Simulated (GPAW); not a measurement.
The system is GaAs.

```
As Ga
1.0
     3.99359    0.00000    0.00000
    -1.99680    3.45855    0.00000
     0.00000    0.00000    6.58611
As Ga
2 2
Direct
  0.66667 0.33333 0.87402
  0.33333 0.66667 0.37402
  0.66667 0.33333 0.49998
  0.33333 0.66667 0.99998
```

Measurements of this composition are mostly on another form, of space group No. 216.

Base run:

| Quantity | Value |
| --- | --- |
| Program | GPAW 26.7.0 |
| Functional | GLLB-SC |
| Potentials or basis | the program's PAW data sets (release 1.2.1) made for this functional |
| Cutoff | 500 eV |
| Basis | pw |
| k mesh | 6 × 6 × 4 |
| Occupations | fermi-dirac, width 0.001 eV |
| Spin | no spin polarisation |

Its results: band gap on the k mesh, kohn-sham part alone 0.74 eV, direct; electronic dielectric tensor (diagonal) 11.12, 11.12, 11.24.

After a change of settings the same cell gave: band gap on the k mesh 0.31 eV, direct; electronic dielectric tensor (diagonal) 23.15, 23.15, 15.77. Which change was it?
A. functional from GLLB-SC to AM05; potentials or basis from the program's PAW data sets (release 1.2.1) made for this functional to PAW data sets generated in the run's folder for this functional
B. functional from GLLB-SC to RPBE
C. functional from GLLB-SC to PBEsol; potentials or basis from the program's PAW data sets (release 1.2.1) made for this functional to PAW data sets generated in the run's folder for this functional
D. functional from GLLB-SC to LDA

D.

Caveats: the long-wavelength limit can be off by a per cent or two; an odd mesh through Γ misses points on the zone boundary, where band edges often lie; a model potential gives levels but no total energy (some runs); response on these states lacks terms of the Hamiltonian (some runs); the gap is small at this level, which inflates the dielectric constant (some runs).

Runs at the PBE level aren't shown here.

Cost: 5 timed runs behind this (inputs of 4 atoms) needed 8.1 to 8.4 min of wall time each (median 8.3 min), on one thread of Arm Neoverse V1. The hosts were shared with other jobs, which can slow a run.
